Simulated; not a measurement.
Polymorphs of Nb3Sn

All numbers below come from DFT r2SCAN, scalar-relativistic, plane waves, PAW. All cells share a 500 eV cutoff and Γ-centred k meshes spaced at most 0.3 Å⁻¹ (0.19 for metals, 2π included).

Temperature and zero-point effects are left out. The comparison covers the computed candidates alone. For metals, differences of a few meV/atom aren't resolved. No run is spin-polarised.

```json
{"#": "1", "started from": "database cell", "space group": "Pm-3n (No. 223)", "atoms": "8", "V (Å³/atom)": "18.7", "ΔE (meV/atom)": "0", "gap on mesh (eV)": "0.00"}
{"#": "2", "started from": "Cu3Au (L1_2) type", "space group": "Pm-3m (No. 221)", "atoms": "4", "V (Å³/atom)": "18.7", "ΔE (meV/atom)": "93", "gap on mesh (eV)": "0.00"}
{"#": "3", "started from": "BiF3 (D0_3) type", "space group": "Fm-3m (No. 225)", "atoms": "4", "V (Å³/atom)": "18.7", "ΔE (meV/atom)": "188", "gap on mesh (eV)": "0.00"}
```

The lowest structure: Space group Pm-3n (No. 223), cubic, a = 5.304 Å. Nb is coordinated by 2 Nb at 2.65 Å, 4 Sn at 2.97 Å and 8 Nb at 3.25 Å; Sn is coordinated by 12 Nb at 2.97 Å. Its energy against the elements is -0.23 eV/atom. The zero of energy is the lowest elemental structures computed at the same level; no fitted shifts are applied.

```
Nb Sn
1.0
     5.30410    0.00000    0.00000
     0.00000    5.30410    0.00000
     0.00000    0.00000    5.30410
Nb Sn
6 2
Direct
  0.25000 0.00000 0.50000
  0.50000 0.75000 0.00000
  0.75000 0.00000 0.50000
  0.50000 0.25000 0.00000
  0.00000 0.50000 0.75000
  0.00000 0.50000 0.25000
  0.00000 0.00000 0.00000
  0.50000 0.50000 0.50000
```

The second: Space group Pm-3m (No. 221), cubic, a = 4.214 Å. Nb has 4 Sn at 2.98 Å and 8 Nb at 2.98 Å; Sn is coordinated by 12 Nb at 2.98 Å.

Run times: 7 of the runs behind this needed 11 s to 4.1 min of wall time each (median 92 s), on 1 to 4 threads of Arm Neoverse V2 (where recorded). Launch command of the longest: `dft run input.yaml --threads 1 --pin off --max-ram 3072MiB --backend cpu --events-out ev --progress --plain --runs-dir out`. Some hosts were shared, and the program was a development build.
